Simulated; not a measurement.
# IrPt: the cost of one run

Computed with an electronic-structure code (DFT PBE, scalar-relativistic, plane waves, PAW, unless a step's input says otherwise).

**1. The starting structure**

Symmetry: R-3m, No. 166, trigonal system. The conventional cell has a = 2.785 Å, b = 2.785 Å, c = 13.499 Å, α = 90.00°, β = 90.00°, γ = 120.00°. Ir (site symmetry -3m) is surrounded by 6 Pt at 2.77 Å and 6 Ir at 2.78 Å. Pt (site symmetry -3m) has 6 Ir at 2.77 Å and 6 Pt at 2.78 Å as nearest neighbours.

As a file:

```
CELL_PARAMETERS angstrom
1.39242 0.80392 4.49970
-1.39242 0.80392 4.49970
0.00000 -1.60783 4.49970
ATOMIC_POSITIONS crystal
Ir 0.00000 0.00000 0.00000
Pt 0.50000 0.50000 0.50000
```

The structure comes from the Materials Project (structure only).

**2. A change within the space group**

What differs from the listed cell: strain xx, yy, zz, yz, xz, xy = +1.4, +1.4, -4.6, +0.0, +0.0, +0.0 %.

File input.yaml:

```yaml
crystal:
  lattice:
    - [1.4121555626, 0.8153083942, 4.2934758127]
    - [-1.4121555626, 0.8153083942, 4.2934758127]
    - [0.0, -1.6306167884, 4.2934758127]
  atoms:
    - { symbol: Ir, position: [0.0, 0.0, 0.0] }
    - { symbol: Pt, position: [0.5, 0.5, 0.5] }
basis:
  ecutwfc: 420
kpoints:
  mp_grid: { grid: [18, 18, 18] }
hamiltonian:
  xc: pbe
scf:
  occupations: { method: gaussian, width: 0.1 }
output:
  forces: true
  stress: true
  eigenvalues: true
```

What time and memory should one allow on 1 thread of an Arm CPU, shared host?

About 15 s, with a peak of 0.54 GiB.
